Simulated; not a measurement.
**LaIrGe3 (LaGe3Ir-type): equation of state**

The task here is to estimate one member of a computed series from the others.

Program: an electronic-structure code. Level of theory: DFT PBE, scalar-relativistic, plane waves, PAW. These are calculated values, not measurements.

2 further runs of the same task are left out: 2 that didn't finish. Runs told in other sessions of the task aren't counted.

### The starting structure

The structure is tetragonal, space group I4mm (No. 107). The conventional cell has a = 4.475 Å, b = 4.475 Å, c = 10.169 Å, α = 90.00°, β = 90.00°, γ = 90.00°. Ge (site symmetry 2mm) has 2 Ir at 2.47 Å and 2 Ge at 2.75 Å in its first shell of neighbours. Ge (site symmetry 4mm) is surrounded by 1 Ir at 2.42 Å and 4 Ge at 2.75 Å. Ir (site symmetry 4mm) has 5 Ge at 2.42 to 2.47 Å in its first shell of neighbours. Around La (site symmetry 4mm) lie 12 Ge at 3.26 to 3.49 Å and 5 Ir at 3.46 to 3.56 Å.

Coordinates:

```
CELL_PARAMETERS angstrom
-2.23768 2.23768 5.08451
2.23768 -2.23768 5.08451
2.23768 2.23768 -5.08451
ATOMIC_POSITIONS crystal
Ge 0.34252 0.84252 0.50000
Ge 0.84252 0.34252 0.50000
Ge 0.00050 0.00050 0.00000
Ir 0.23856 0.23856 0.00000
La 0.57894 0.57894 0.00000
```

This cell comes from an earlier session at PBE: 20.367 Å³/atom at 0.00 GPa, on a 10×10×10 mesh.

Volume factors to run: 0.980, 1.020, 0.960, 1.040, 1.070, 1.100, 0.945.

Set-up of the first run:

Contents of input.yaml:

```yaml
crystal:
  lattice:
    - [-2.2226605439, 2.2226605439, 5.0503886576]
    - [2.2226605439, -2.2226605439, 5.0503886576]
    - [2.2226605439, 2.2226605439, -5.0503886576]
  atoms:
    - { symbol: Ge, position: [0.342515181, 0.842515181, 0.5] }
    - { symbol: Ge, position: [0.842515181, 0.342515181, 0.5] }
    - { symbol: Ge, position: [0.0005048994, 0.0005048994, 0.0] }
    - { symbol: Ir, position: [0.2385580152, 0.2385580152, 0.0] }
    - { symbol: La, position: [0.5789442134, 0.5789442134, 0.0] }
basis:
  ecutwfc: 420
  ecutrho_ratio: 4
kpoints:
  mp_grid: { grid: [10, 10, 10] }
hamiltonian:
  xc: pbe
scf:
  occupations: { method: gaussian, width: 0.05 }
output:
  forces: true
  stress: true
  eigenvalues: true
relax:
  f_tol: 0.01
  max_steps: 40
  cell: { stress_tol: 0.1, fix: [volume] }
```

Command:

```bash
$ dft run input.yaml --threads 4 --pin off --max-ram 7168MiB --backend cpu --events-out ev --progress --plain --runs-dir out
```

Steps of the session up to this table: Volume × 0.980; At 1.020 of the relaxed volume; Volume × 0.960; At 1.040 of the relaxed volume; Volume × 1.070; At 1.100 of the relaxed volume; Scaling the volume by 0.945.

One of the session's tables, all rows but one given; the rest of the session is left out.

It belongs to the step «Energy and pressure against volume». 

| volume (Å³/atom) | energy (meV/atom) | pressure (GPa) |
| --- | --- | --- |
| 19.247 | 21.90 | 6.61 |
| 19.553 | 11.23 | 4.60 |
| 19.960 | 2.69 | 2.17 |
| 20.367 | 0.00 | 0.00 |
| 20.775 | 2.51 | -1.93 |
| 21.182 | ? | ? |
| 21.793 | 27.95 | -5.86 |
| 22.404 | 53.88 | -7.68 |

**Question.** Estimate the row for volume (Å³/atom) = 21.182.

Worked estimate for «energy (meV/atom)». A straight line through the neighbours (20.775, 2.51) and (21.793, 27.95) gives 2.51 + (27.95 − 2.51) × (21.182 − 20.775) / (21.793 − 20.775) = 12.68; a parabola fitted to 4 rows on both sides gives 9.92.

As computed: energy (meV/atom): 9.66; pressure (GPa): -3.65. In «energy (meV/atom)» the line misses by +3.02 and the parabola by +0.26.

Wall times with 5 atoms in the input, where recorded: PBE fixed-volume relaxation (7 runs), 42 to 67 s each; PBE single point, 90 s. They ran on 4 threads of Arm Neoverse V1. This isn't a like-for-like benchmark. The hosts were shared, and the program was a development build.
